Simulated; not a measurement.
# LaSi3Ir (I4mm): settings compared, part 2 of 2

The steps go on from the part before.

## (5) Relaxation of cell and atoms, PBE, target pressure 5 GPa, at which the enthalpy is minimised

Input file input.yaml:

```yaml
crystal:
  lattice:
    - [-2.139, 2.139, 4.915]
    - [2.139, -2.139, 4.915]
    - [2.139, 2.139, -4.915]
  atoms:
    - { symbol: Ir, position: [0.6553, 0.6553, 0.0] }
    - { symbol: La, position: [0.0, 0.0, 0.0] }
    - { symbol: Si, position: [0.4112, 0.4112, 0.0] }
    - { symbol: Si, position: [0.2615, 0.7615, 0.5] }
    - { symbol: Si, position: [0.7615, 0.2615, 0.5] }
hamiltonian:
  xc: pbe
  pseudopotentials: { kind: paw }
kpoints:
  mp_grid: { grid: [7, 7, 7] }
scf:
  occupations: { method: fermi_dirac, width: 0.05 }
output:
  forces: true
  stress: true
  eigenvalues: true
relax:
  f_tol: 0.01
  max_steps: 40
  cell: { stress_tol: 0.05, p_target: 5.0 }
```

Potentials or basis: built-in PAW.

Command:

```
$ dft run input.yaml --threads 2 --pin off --max-ram 5632MiB --backend cpu --events-out ev --progress --plain --runs-dir out
```

Log:

```text
Warning: RAYON_NUM_THREADS=2 ignored (pool sized by the plan → 2); use --threads N
Engine: dft, aarch64-unknown-linux-gnu
Pseudopotentials: kind: paw
Pseudopotential: Ir, paw, valence charge 17, recommended cutoff 420 eV (normal), Ir.paw
Pseudopotential: La, paw, valence charge 11, recommended cutoff 420 eV (normal), La.paw
Pseudopotential: Si, paw, valence charge 4, recommended cutoff 420 eV (normal), Si.paw
Functional definition: PBE
  parameter kappa = 0.804
  parameter beta = 0.06672455060314922
  exchange = pbe_x(kappa = kappa, mu = beta*pi^2/3)
  correlation = pbe_c(beta = beta)
Crystal: 5 atoms, lattice volume = 89.951 Å³
Basis set: ecut = 420 eV, 1753 PW (Γ), exchange–correlation on 80×80×80 points (8 copies of the dense FFT grid, shifted against one another)
Bands: 25, of which v1, the nominal top of the filled ones, is band 20 counted from 1 (19 counted from 0)
Symmetry: 8 space group operations
Space group: I4mm (ITA 107), of the structure as read, at distance tolerance 4.5e-5 Å
k-points: 40 of 343 (time reversal used)
Non-local potential: Ir, projectors of the file, l = 0: 3, l = 1: 2, l = 2: 2, l = 3: 1
Non-local potential: La, projectors of the file, l = 0: 3, l = 1: 2, l = 2: 2, l = 3: 3
Non-local potential: Si, projectors of the file, l = 0: 2, l = 1: 2, l = 2: 2
PAW form: soft (Blöchl's): semilocal exchange-correlation on the pseudo side does not see the compensation charge
PAW one-centre angular grid: Ir, 590 points (default); XC on 64 Gauss nodes
PAW one-centre angular grid: La, 590 points (default); XC on 64 Gauss nodes
PAW one-centre angular grid: Si, 110 points (default); XC on 64 Gauss nodes
Initial density: superposition of atomic densities (neutral atoms: chi_scale 0, normalization atom), corrected by the library's trained network
Initial wavefunctions: pseudopotential atomic-orbital guess
Functional: x = pbe(κ = 0.804, μ = 0.2195149727645171), c = pbe(β = 0.06672455060314922)
SCF iter   1: F=—  HF=-20097.089854 eV  |F-HF|=—  |Δ(HF+E_count)|=         —  Δρ=3.59e-3  dr2=1.04e-2  ethr=1.77e-3  ⟨swp⟩=6.0  Hψ=4668  notcnv=0
preconditioner: auto → Kerker (q_TF=auto, 2.384 Å⁻¹)  [metal: Δε(μ)=0.029 eV  Ē_g=8.566 eV  σ=0.050 eV  W_gap=0.15  n_scr=14 (ndim 8)  ℏωp=21.4 eV  f_vac=0.000  D(μ)=1.50/eV (n_scr^D=10)]
SCF iter   2: F=—  HF=-20097.090410 eV  |F-HF|=—  |Δ(HF+E_count)|=   5.56e-4  Δρ=2.07e-3  dr2=3.95e-3  ethr=2.59e-5  ⟨swp⟩=2.2  Hψ=1868  notcnv=0
SCF iter   3: F=—  HF=-20097.090569 eV  |F-HF|=—  |Δ(HF+E_count)|=   1.59e-4  Δρ=9.58e-4  dr2=1.44e-3  ethr=9.87e-6  ⟨swp⟩=2.0  Hψ=1436  notcnv=0
SCF iter   4: F=—  HF=-20097.090341 eV  |F-HF|=—  |Δ(HF+E_count)|=   2.27e-4  Δρ=2.06e-4  dr2=5.05e-5  ethr=3.60e-6  ⟨swp⟩=2.0  Hψ=1350  notcnv=0
SCF iter   5: F=—  HF=-20097.090344 eV  |F-HF|=—  |Δ(HF+E_count)|=   2.09e-6  Δρ=7.02e-5  dr2=5.45e-6  ethr=1.26e-7  ⟨swp⟩=2.0  Hψ=1590  notcnv=0
SCF iter   6: F=—  HF=-20097.090343 eV  |F-HF|=—  |Δ(HF+E_count)|=   1.42e-7  Δρ=2.63e-5  dr2=9.09e-7  ethr=1.36e-8  ⟨swp⟩=2.5  Hψ=1693  notcnv=0
SCF iter   7: F=-20097.090343 eV  HF=-20097.090343 eV  |F-HF|=4.07e-9  |Δ(HF+E_count)|=   1.07e-7  Δρ=3.57e-6  dr2=1.53e-8  ethr=2.50e-10  ⟨swp⟩=5.3  Hψ=4816  notcnv=0
SCF 1 converged in 7 iterations: F = -20097.090343 eV  dr2 = 1.53e-8
relax step   1: F+E_penalty+E_count = -20097.09034329 eV  Δ(F+E_penalty+E_count) = +0.000e0 eV  max|allowed force component| = 4.203e-1 eV/Å  Δτ_max = 0.0000 Å  P = +2.377 GPa  Ω = 89.951 Å³  (7 SCF iters, dr2 threshold 1.00e-7 eV, accepted)
Crystal: 5 atoms, lattice volume = 87.319 Å³
Basis set: ecut = 420 eV, 1685 PW (Γ), exchange–correlation on 80×80×80 points (8 copies of the dense FFT grid, shifted against one another)
Initial density: handed on by an earlier stage of this run
Initial wavefunctions: those handed on with the density
iter 1 solved again at ethr=1.14e-4 eV; its pass at ethr=3.10e-3 eV (dr2=4.54e-2 eV) is discarded
SCF iter   1: F=—  HF=-20097.038229 eV  |F-HF|=—  |Δ(HF+E_count)|=         —  Δρ=4.15e-3  dr2=4.47e-2  ethr=1.14e-4  ⟨swp⟩=1.1  Hψ=6733  notcnv=0
preconditioner: auto → Kerker (q_TF=auto, 2.395 Å⁻¹)  [metal: Δε(μ)=0.082 eV  Ē_g=8.663 eV  σ=0.050 eV  W_gap=0.35  n_scr=14 (ndim 8)  ℏωp=21.8 eV  f_vac=0.000  D(μ)=1.14/eV (n_scr^D=2)]
SCF iter   2: F=—  HF=-20097.031317 eV  |F-HF|=—  |Δ(HF+E_count)|=   6.91e-3  Δρ=1.89e-3  dr2=8.75e-3  ethr=1.12e-4  ⟨swp⟩=2.3  Hψ=1466  notcnv=0
[... 43 lines left out ...]
SCF iter   3: F=—  HF=-20097.057489 eV  |F-HF|=—  |Δ(HF+E_count)|=   2.61e-8  Δρ=5.73e-6  dr2=1.05e-8  ethr=1.32e-10  ⟨swp⟩=2.5  Hψ=1600  notcnv=0
SCF iter   4: F=—  HF=-20097.057489 eV  |F-HF|=—  |Δ(HF+E_count)|=   3.97e-9  Δρ=7.37e-7  dr2=8.40e-10  ethr=2.62e-11  ⟨swp⟩=2.8  Hψ=1782  notcnv=0
SCF iter   5: F=-20097.057489 eV  HF=-20097.057489 eV  |F-HF|=7.28e-12  |Δ(HF+E_count)|=  9.82e-11  Δρ=1.29e-7  dr2=1.72e-11  ethr=1.00e-12  ⟨swp⟩=4.8  Hψ=4761  notcnv=0
SCF 6 converged in 5 iterations: F = -20097.057489 eV  dr2 = 1.72e-11
relax step   6: F+E_penalty+E_count = -20097.05748931 eV  Δ(F+E_penalty+E_count) = +3.420e-4 eV  max|allowed force component| = 2.772e-3 eV/Å  Δτ_max = 0.0000 Å  P = +4.991 GPa  Ω = 88.054 Å³  stress off target by 1.73e-2 GPa  SCF on the basis re-selected at this cell (its energy is not comparable with the rows above)  (5 SCF iters)
basis re-selected at this cell: Δ(F+E_penalty+E_count) = +3.420e-4 eV, ΔP = -0.001 GPa vs the last step (what re-selecting the basis moved, of the pressure what is left beyond the Pulay correction that the steps carried, after the strain that the cell walked since its last selection, with what the two solves' SCF thresholds leave and, on support functions, any second-order correction that the steps lacked; it is no measure of the basis error at this ecutwfc). This SCF's stress stands 1.73e-2 GPa from its target on what of the cell is left free (relax.cell.stress_tol is 5.00e-2 GPa) and its largest allowed force component is 2.77e-3 eV/Å (relax.f_tol is 1.00e-2 eV/Å): within both
SCF converged after 5 iterations
Free energy (F): -20097.057489 eV
Harris-Foulkes:  -20097.057489 eV  (|F-HF|=7.28e-12)
Internal energy: -20097.046767 eV  (E = F + TS)
E sigma→0 (E₀):  -20097.052128 eV
Entropy (-TS):   -0.010723 eV (-2.145 meV/atom)
Fermi energy:    13.864626 eV
--- Per-component energies (eV) ---
  E_band       = -193.707277
  E_kinetic    = 945.515473
  E_local      = -2460.655393  (includes V_loc(G=0)·N_el)
  E_nonlocal   = 244.890129
  E_hartree    = 987.792937
  E_xc         = -578.567178
  E_vxc        = -595.590092  (∫ρ·V_xc dr)
  E_paw        = -16178.434685  (= ΣΔE_a)
  E_vpaw       = -303.453385  (= ΣTr[D̂ρ^β])
  E_aug_tail   = 0.000091  (compensation charges beyond the density's cutoff)
  E_ewald      = -3057.588142
  E_smearing   = -0.010723  (= −TS)
  E_closure    = 0.000000  (closes the sum)
  Σ components = -20097.057489   (vs F -20097.057489, Δ=0.00e0)
--- Forces (eV/Å), atoms counted from 1 ---
  atom   1  Ir     0.00000000     0.00000000    -0.00277104
  atom   2  La    -0.00000000     0.00000000     0.00000087
  atom   3  Si     0.00000000    -0.00000000     0.00200441
  atom   4  Si    -0.00000000     0.00000000     0.00038451
  atom   5  Si     0.00000000     0.00000000     0.00038451
  max |Σ_I F_I| component: 3.27e-6 eV/Å
--- Stress (GPa, compression-positive) ---
        4.994425       0.000000       0.000000
        0.000000       4.994425       0.000000
        0.000000       0.000000       4.982653
  P = ⅓ Tr σ = 4.9905 GPa (49.905 kbar)
--- Band table (eV; the first three rows and the last of 40) ---
  k-point 0: bands = ["-78.2958", "-35.2406", "-35.2406", "-35.2275", "-18.3548", "-2.3909", "-2.0972", "-2.0972", "1.8876", "7.1202", "7.1512", "8.5531", "8.5531", "9.6657", "10.4560", "10.7100", "11.1051", "12.1939", "12.1939", "14.0197", "14.0197", "15.0868", "15.9030", "16.0897", "16.2119"]
  k-point 1: bands = ["-78.2958", "-35.2410", "-35.2410", "-35.2274", "-18.3472", "-2.3741", "-2.2039", "-2.1596", "2.3060", "6.5432", "7.0371", "8.2103", "8.8522", "10.0662", "10.4871", "10.9567", "11.1092", "12.2386", "12.4293", "12.8837", "13.7203", "15.2974", "16.0791", "16.1585", "16.1717"]
  k-point 2: bands = ["-78.2958", "-35.2420", "-35.2420", "-35.2271", "-18.3306", "-2.3946", "-2.3077", "-2.2955", "3.2882", "5.7301", "6.6689", "8.1067", "9.4712", "9.5031", "9.9546", "10.7911", "11.5393", "11.8323", "12.2377", "12.6435", "14.8537", "15.7978", "16.0221", "16.1517", "16.2970"]
  k-point 39: bands = ["-78.2958", "-35.2410", "-35.2406", "-35.2275", "-18.3481", "-2.5848", "-2.1945", "-2.0957", "3.0805", "5.6898", "6.6907", "8.8476", "9.0581", "9.2289", "10.5942", "10.7378", "11.1893", "11.8782", "13.8543", "14.4342", "14.8550", "15.4024", "15.5255", "15.8259", "16.1361"]
--- Relaxed structure (5 steps of the walk, 5 accepted, 1 SCFs on fresh bases) ---
  F+E_penalty+E_count = -20097.05748931 eV   max|allowed force component| = 2.772e-3 eV/Å   (the final SCF, on the basis selected at the relaxed cell)
  cell:  # Å, volume = 88.0544 Å³
    - [-2.1207880369390635, 2.1207880369390635, 4.894369036860423]
    - [2.1207880369390635, -2.1207880369390635, 4.894369036860423]
    - [2.1207880369390635, 2.1207880369390635, -4.894369036860423]
  atoms:
    - { symbol: Ir, position: [0.6526684259317033, 0.6526684259317033, 4.135608359780807e-34] }
    - { symbol: La, position: [-0.000592033465554866, -0.000592033465554866, 4.49754118084885e-34] }
    - { symbol: Si, position: [0.41056254732654995, 0.41056254732654995, -2.4799378721811287e-33] }
    - { symbol: Si, position: [0.26343053010365103, 0.7634305301036508, 0.49999999999999994] }
    - { symbol: Si, position: [0.7634305301036508, 0.26343053010365103, 0.49999999999999994] }
```

Run time: 32 s. Hardware: 2 threads of Arm Neoverse V2, shared host; peak memory 0.42 GiB.

Results:

```yaml
Free_energy: -20097.0575 eV
Relaxed_volume: 17.61 Å³/atom
Relaxed_cell: a = 5.740 Å, b = 5.740 Å, c = 5.740 Å, α = 136.64°, β = 136.64°, γ = 63.00°
Space_group_after_relaxing_to_0.05_Å: I4mm (No. 107)
Energy_change_on_relaxing_the_enthalpy_is_what_falls: +6.6 meV/atom
Ionic_steps: 6
Pressure_after_relaxing: 5.0 GPa
Band_gap_on_the_k_mesh: none (metal or under the smearing width)
```

Forces on the atoms (eV/Å):
```
Ir   0.000  0.000 -0.003
La   0.000  0.000  0.000
Si   0.000  0.000  0.002
Si   0.000  0.000  0.000
Si   0.000  0.000  0.000
```

Step by step:
| step | energy change (eV) | largest force (eV/Å) | volume (Å³) |
| --- | --- | --- | --- |
| 1 | 0.0000 | 0.4203 | 89.95 |
| 2 | 0.0615 | 0.2262 | 87.32 |
| 3 | 0.0349 | 0.0606 | 87.99 |
| 4 | 0.0303 | 0.0439 | 88.13 |
| 5 | 0.0325 | 0.0028 | 88.05 |
| 6 | 0.0329 | 0.0028 | 88.05 |

Final structure:
```yaml
crystal:
  lattice:
    - [-2.12079, 2.12079, 4.89437]
    - [2.12079, -2.12079, 4.89437]
    - [2.12079, 2.12079, -4.89437]
  atoms:
    - { symbol: Ir, position: [0.65267, 0.65267, 0.00000] }
    - { symbol: La, position: [0.99941, 0.99941, 0.00000] }
    - { symbol: Si, position: [0.41056, 0.41056, 0.00000] }
    - { symbol: Si, position: [0.26343, 0.76343, 0.50000] }
    - { symbol: Si, position: [0.76343, 0.26343, 0.50000] }
```

Caveat: the plane-wave basis is chosen anew once the cell has moved, so the energies of steps on either side of that aren't comparable. Spin-orbit coupling is left out, which matters for the levels of Ir, La.

## (6) Summary

```tsv
level	cell	target pressure (GPa)	gap on the mesh (eV)	pressure (GPa)	relaxed volume (Å³/atom)
LDA	relaxed	-	none	0.0	17.46
PBE	relaxed	-	none	0.0	18.28
PBE	relaxed to 2 GPa	2	none	2.0	-
PBE	relaxed to 5 GPa	5	none	5.0	-
```

Alike in all rows: task relaxation of cell and atoms; potentials or basis built-in PAW; no spin polarisation; k mesh 7 × 7 × 7; cutoff (eV) 420; smearing fermi-dirac 0.05 eV.

Caveats: the plane-wave basis is chosen anew once the cell has moved, so the energies of steps on either side of that aren't comparable; the PAW data sets come from PBE, with cores solved anew for the run's functional, which leaves a small shift of forces and pressure (some runs).

Total energies depend on the potentials used, so only differences within one code and one set of settings carry meaning.
